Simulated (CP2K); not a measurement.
**CsBr under changes of volume**

One of the cells (49.070 Å³/atom); the others are scaled copies at fixed shape and fractional positions:

```
Cs Br
1.0
     5.17749    0.00000    0.00000
     2.58874    4.48383    0.00000
     2.58874    1.49461    4.22740
Cs Br
1 1
Direct
  0.00000 0.00000 0.00000
  0.50000 0.50000 0.50000
```

The cell comes from a database or a generator and needn't be the stable form of this composition.

* Program: CP2K 2026.2
* Functional: revPBE
* Dispersion: D3(BJ)
* Potentials or basis: POTENTIAL_UZH Cs GTH-PBE-q9, Br GTH-PBE-q7; TZVP-MOLOPT-PBE-GTH basis
* Density cutoff: 6123 eV
* k mesh: 6 × 6 × 6
* Occupations: gaussian, width 0.05 eV
* Spin: no spin polarisation

```csv
volume (Å³/atom),energy over the lowest point (meV/atom),pressure (GPa),gap on the mesh (eV)
46.125,17.04,1.2,4.73
47.107,10.42,0.9,4.68
48.088,?,?,?
49.070,2.36,0.4,4.58
50.051,0.55,0.2,4.53
51.032,0.00,0.0,4.48
52.014,0.58,-0.2,4.44
```

Q: What does the run at 48.088 Å³/atom give?

A: Energy over the lowest point 5.59 meV/atom; pressure 0.7 GPa; gap on the mesh 4.63 eV.

Worked out: A Birch-Murnaghan fit of order 3 (a polynomial in V^(-2/3)) to the other rows has its minimum at 51.00 Å³/atom with B0 = V·E''(V) = 9.6 GPa and B' = 5.0. It gives 5.60 meV/atom at 48.088 Å³/atom, against the run's 5.59, and -dE/dV = 0.7 GPa, against 0.7. A straight line through the other rows of the gap, of slope -2.44 eV per unit of ln V (its deformation potential), gives 4.63 eV, against the run's 4.63.

Energies are extrapolated to zero smearing.

Caveats: the potentials were made for another functional, which shifts forces and pressure; spin-orbit coupling is left out, which moves the levels of the heavy elements; the basis of atomic orbitals isn't converged, which shifts pressures, moduli and gaps.

Cost: 7 timed runs behind this (revPBE+D3(BJ) single point; inputs of 2 atoms) took 50 to 82 s of wall time each (median 57 s), on one thread of AMD EPYC 7R43 (Zen 3). Launch command: `OMP_NUM_THREADS=1 cp2k.psmp -i csbr_eos.inp -o csbr_eos.out`. The hosts were shared with other jobs.
